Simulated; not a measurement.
## Property card for Te2Au

The calculation used an electronic-structure code, DFT PBE, scalar-relativistic, plane waves, PAW.

Settings: cutoff 420 eV, Γ-centred mesh 12×12×8 on the computed 3-atom cell, Gaussian smearing of 0.10 eV; no spin polarisation.

The structure is relaxed at this level of theory with its symmetry kept. Whether it is the stable form of this composition wasn't checked.

```
CELL_PARAMETERS angstrom
3.65831 -2.11474 0.00074
3.65831 2.11474 0.00074
-0.00238 0.00000 5.18842
ATOMIC_POSITIONS crystal
Te 0.67670 0.67670 0.28906
Te 0.32330 0.32330 0.71094
Au 0.00000 0.00000 0.00000
```

| Item | Value |
| --- | --- |
| Space group | C2/m (No. 12) |
| Volume per atom | 26.76 Å³ |
| Formation energy from the elements' standard states (uncorrected) | -0.071 eV/atom |
| Kohn–Sham band gap | none (metal) |
| Density of states at the Fermi level | 1.33 states/eV per cell |
| Löwdin character within 0.5 eV of the Fermi level | Te 5p 78 %, Au 5d 12 %, unprojected 5 % |
| Bader charges (e) | Te (2 in the cell) 0.15, Au (1 in the cell) -0.30 |

Spin-orbit coupling is left out, which matters for the bands of heavy elements.

Cost: 1 run of about 2.8 core-minutes, on Arm Neoverse V1 (shared hosts).